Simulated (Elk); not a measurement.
## Cl in Elk: the effect of functional

The system is Cl.

```
Cl
1.0
     3.14500   -2.25000    0.00000
     3.14500    2.25000    0.00000
     0.00000    0.00000    8.21000
Cl
4
Cartesian
  3.1450 0.5850 3.2840
  3.1450 1.6650 7.3890
  3.1450 -0.5850 4.9260
  3.1450 -1.6650 0.8210
```

Alike in all runs:

* Program: Elk 11.2.3 (patched build)
* Task: band structure
* Potentials or basis: APW+lo
* rgkmax: 8
* k mesh: 7 × 7 × 4
* Occupations: fermi-dirac, width 0.05 eV
* Spin: no spin polarisation

```tsv
functional	gap on the mesh (eV)
PBEsol	2.42
LDA	?
TB-mBJ	3.88
```

Q: What does the run with functional LDA give?

A: gap on the mesh 2.32 eV.

Caveats: some core charge leaks from the spheres; this is a model potential without an energy functional, so only levels have meaning (some runs).

Runs at the PBE level aren't shown here.

Time and hardware: 3 timed runs behind this (inputs of 4 atoms) took 3.6 to 7 min of wall time each, on 8 threads of Intel Xeon at 2.5 GHz (Skylake/Cascade Lake). The hosts were shared with other jobs, which can slow a run.
